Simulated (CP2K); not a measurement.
Crystal: GaAs.

```
As Ga
1.0
     3.99777    0.00000    0.00000
     1.99888    3.46217    0.00000
     1.99888    1.15406    3.26417
As Ga
1 1
Direct
  0.75000 0.75000 0.75000
  0.00000 0.00000 0.00000
```

Base run:

```yaml
Program: CP2K 2026.2
Functional: PBE
Potentials_or_basis: POTENTIAL_UZH As GTH-PBE-q5, Ga GTH-PBE-q13; TZVP-MOLOPT-PBE-GTH basis
Density_cutoff: 6123 eV
k_mesh: 8 × 8 × 8
Occupations: fermi-dirac, width 0.05 eV
Spin: no spin polarisation
```

Its results: band gap on the k mesh 0.48 eV, direct; pressure 4.0 GPa.

After a change of settings the same cell gave: band gap on the k mesh 0.48 eV, direct; pressure 0.9 GPa. Which change was it?
A. dispersion from none to rVV10
B. dispersion from none to D2
C. dispersion from none to D3
D. dispersion from none to D4

D.

Dispersion adds attraction, which lowers the pressure at fixed volume and, as a term added to the energy, leaves the levels alone.

Caveats: the basis of atomic orbitals isn't converged, which shifts pressures, moduli and gaps; the run breaks the cell's symmetry a little.

Run times: 7 timed runs behind this (inputs of 2 atoms) took 44 to 56 s of wall time each (median 44 s), on one thread of Arm Neoverse V1. Among them: PBE single point, 44 s; PBE+D2 single point, 44 s; PBE+D3 single point, 44 s; PBE+D4 single point, 45 s. This isn't a like-for-like benchmark. The hosts were shared with other jobs, which can slow a run.
